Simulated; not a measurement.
**CaAlSiH: a sublattice moved along a line**

All numbers below come from an electronic-structure code, DFT PBEsol, scalar-relativistic, plane waves, PAW. Settings: plane waves to 420 eV, k-mesh 9×9×8 (Γ-centred), Gaussian smearing 0.03 eV. No spin polarisation. Energies are free energies at this smearing, counted from the undisturbed cell; pressure is positive in compression.

Zero of the scan (as given, not relaxed at this level; it stands at -1.7 GPa, and it needn't be the usual structure):

```
Ca Al Si H
1.0
     4.14328    0.00000    0.00000
    -2.07164    3.58819    0.00000
     0.00000    0.00000    4.69823
Ca Al Si H
1 1 1 1
Direct
  0.00000 0.00000 0.99992
  0.66667 0.33333 0.45711
  0.33333 0.66667 0.56589
  0.66667 0.33333 0.08378
```

Every Al atom is moved by x along the Cartesian unit vector (0.000, 0.000, -1.000); the cell and all other atoms stay fixed.

| x (Å) | ΔE (meV/cell) |
| --- | --- |
| -0.1000 | 25.8 |
| -0.0750 | 14.2 |
| -0.0500 | 5.7 |
| -0.0250 | 0.8 |
| 0.0000 | 0.0 |
| 0.0250 | 3.8 |
| 0.0500 | 12.8 |
| 0.0750 | 27.7 |
| 0.0875 | 37.5 |
| 0.1000 | 49.0 |

Time and hardware: 10 of the runs behind this (PBEsol single point; inputs of 4 atoms) needed 7.1 to 8.2 s of wall time each (median 7.7 s), on one thread (processor not recorded). The program was a development build.
